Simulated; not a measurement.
**Point defect: Mn on a Ga site in GaAs**

Method: DFT LDA, scalar-relativistic, plane waves, PAW. (420 eV cutoff, 2×2×2 k-mesh, Gaussian smearing of 0.02 eV, collinear spin)

Host crystal, relaxed:

```
Ga As
1.0
     0.00000    2.80169    2.80169
     2.80169    0.00000    2.80169
     2.80169    2.80169    0.00000
Ga As
1 1
Direct
  0.00000 0.00000 0.00000
  0.75000 0.75000 0.75000
```

Supercell of 54 atoms, rows in host cell vectors: 0 0 -3; 0 3 -3; 3 0 -3. Atoms relax at the host's cell from a start displaced at random by 0.06 Å near the defect, so other minima may exist. The cell is small, so energies carry finite-size errors of tenths of an eV. The host's Kohn–Sham gap is 0.49 eV. Charged cells are corrected for image charges with the computed static dielectric tensor (mean 15.8) and aligned with the host's potential at far atoms (alignment terms reach 0.01 eV). No band-filling term is added, and the Fermi level counts from the host's valence band top.

Defect: Mn on a Ga site at (0.000, 0.000, 0.000) of the host cell.

Problem. Does the neutral defect carry a moment, and how do its surroundings relax?

Solution. It changes the cell's moment by 4.00 μB. The nearest neighbours before are 4 As at 2.43 Å; after relaxation the atoms near the site are 4 As at 2.38 Å; the largest move is 0.05 Å.

Problem. Charges 0, -1 were computed. Which is stable where in the gap?

Solution. Among the charges computed the stable one is 0 at the valence band top, changing to -1 at 0.45 eV. In charge 0 the cell has partly filled bands: a level of the defect may be part filled, the carrier may sit in the host's bands, or levels may cross between the k points, so transitions that involve it are doubtful. Levels between neighbouring charges: (0/-1) 0.45 eV.

Cost: 3 runs of about 5.4 core-hours in all, on Intel Xeon Processor @ 2.50GHz (Skylake/Cascade Lake) (shared hosts).